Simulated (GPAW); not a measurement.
Runs of GPAW 26.7.0 on SnSeS. Symmetry: P3m1, No. 156, trigonal system. Conventional cell: a = 3.760 Å, b = 3.760 Å, c = 6.364 Å, α = 90.00°, β = 90.00°, γ = 120.00°. Around Sn (site symmetry 3m) lie 3 S at 2.61 Å and 3 Se at 2.69 Å. Around Se (site symmetry 3m) lie 3 Sn at 2.69 Å. S (site symmetry 3m) has 3 Sn at 2.61 Å as nearest neighbours. The cell comes from a database or a generator and needn't be the stable form of this composition.

```tsv
task	level	potentials or basis	cell	k mesh	band path	band points	gap on the mesh (eV)	pressure (GPa)	largest force (eV/Å)
single point	PBEsol	PAW data sets generated in the run's folder for this functional, pw	as given	8 × 8 × 4	-	-	(b)	-0.9	0.03
band structure	PBEsol	PAW data sets generated in the run's folder for this functional, pw	as given	7 × 7 × 4	GMKGALHA,LM,KH	100	(a)	-0.9	0.03
band structure	LDA	the program's PAW data sets (release 1.2.1) made for this functional, pw	as given	7 × 7 × 4	GMKGALHA,LM,KH	100	0.91	-2.5	0.12
single point	PBEsol	PAW data sets generated in the run's folder for this functional, pw	atoms moved at random, drawn with an rms of 0.05 Å	8 × 8 × 4	-	-	0.88	-0.8	0.49
```

Alike in all rows: no spin polarisation; cutoff (eV) 600; smearing fermi-dirac 0.05 eV.

Question: Fill in the values left out.

Answer: (a) 0.99; (b) 0.94.

Caveats: spin-orbit coupling is left out, which moves the levels of the heavy elements; this functional lacks dispersion, which binds the layers, so the pressure and a relaxed spacing across them are unreliable (some runs).

A k mesh can miss the band edges, and the runs leave out spin-orbit coupling on Se, Sn.

Wall times with 3 atoms in the input: PBEsol single point (2 runs), 51 s to 2.9 min each; PBEsol band structure, 2.4 min; LDA band structure, 2.4 min. They ran on one thread of Arm Neoverse V1. This isn't a like-for-like benchmark. The hosts were shared with other jobs, which can slow a run.
